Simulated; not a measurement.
# BrCl: two-dimensional strain map

Level of theory: DFT LDA, scalar-relativistic, plane waves, PAW. Cutoff 420 eV, Γ-centred 8×8×4 k-points, Gaussian smearing of 0.05 eV. No spin polarisation. Energies are free energies at this smearing, counted from the undisturbed cell; pressure is positive in compression.

Zero of the scan (as given, not relaxed at this level; it stands at -1.9 GPa, and it needn't be the usual structure):

```xyz
4
Lattice="3.9389 -2.4638 0.0000 3.9389 2.4638 0.0000 0.0000 0.0000 7.8107" Properties=species:S:1:pos:R:3 pbc="T T T"
Br    0.0000    0.0000    0.0000
Br    0.0000    0.0000    3.9054
Cl    3.9389    1.0513    1.9527
Cl    3.9389   -1.0513    5.8580
```

The cell holds chains and no dispersion correction was added, so their binding is poorly described.

The cell is strained by p along both x and y and by q along z, fractional coordinates fixed. Points are written (p, q).

Energy above the undisturbed cell in meV/atom (a dash: not computed):

```csv
p \ q,-0.050,-0.025,0.000,0.025,0.050
-0.050,2.5,-21.3,-26.6,-15.8,8.6
0.000,?,–,0.0,–,58.1
0.050,?,–,38.5,–,114.8
```

(1) Fill in the withheld energies.

Results:

(1) (0.000, -0.050): -5.3; (0.050, -0.050): 5.3.

Time and hardware: 11 of the runs behind this (LDA single point; inputs of 4 atoms) needed 9.1 to 10 s of wall time each (median 9.7 s), on one thread (processor not recorded). Launch command: `dft run input.yaml --threads 1 --pin off --max-ram 1228MiB --backend cpu --events-out ev --progress --plain --runs-dir out`. The program was a development build.
